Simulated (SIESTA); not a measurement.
The system is GeS.

```
CELL_PARAMETERS angstrom
1.93412 -5.52900 0.00000
1.93412 5.52900 0.00000
0.00000 0.00000 3.86175
ATOMIC_POSITIONS crystal
Ge 0.13830 0.86170 0.25000
Ge 0.86170 0.13830 0.75000
S 0.35090 0.64910 0.25000
S 0.64910 0.35090 0.75000
```

Measurements of this composition are mostly on another form, of space group No. 62.

Base run:

| Item | Value |
| --- | --- |
| Program | SIESTA 5.4.2 |
| Functional | LDA |
| Potentials or basis | PseudoDojo 0.4 standard (LDA files) |
| Basis | DZP (energy shift 0.003 Ry; two zetas on semicore shells) |
| Grid cutoff | 800 Ry |
| Energy shift | 0.003 Ry |
| k mesh | 7 × 7 × 7 |
| Occupations | fermi-dirac, width 0.05 eV |
| Spin | no spin polarisation |

Its results: band gap on the k mesh 0.68 eV, indirect (least direct gap 1.23 eV); pressure -1.9 GPa; largest force 0.410 eV/Å.

**Question.** The run is repeated on the same cell with these changes: functional from LDA to PBEsol; potentials or basis from PseudoDojo 0.4 standard (LDA files) to PseudoDojo 0.4 standard (PBEsol files). What comes out?

**Answer.** Band gap on the k mesh 0.67 eV, indirect (least direct gap 1.25 eV); pressure -0.3 GPa; largest force 0.496 eV/Å.

Caveats: the mesh misses the band edges, which the band path finds closer together; the basis of atomic orbitals isn't converged, which shifts pressures, moduli and gaps.
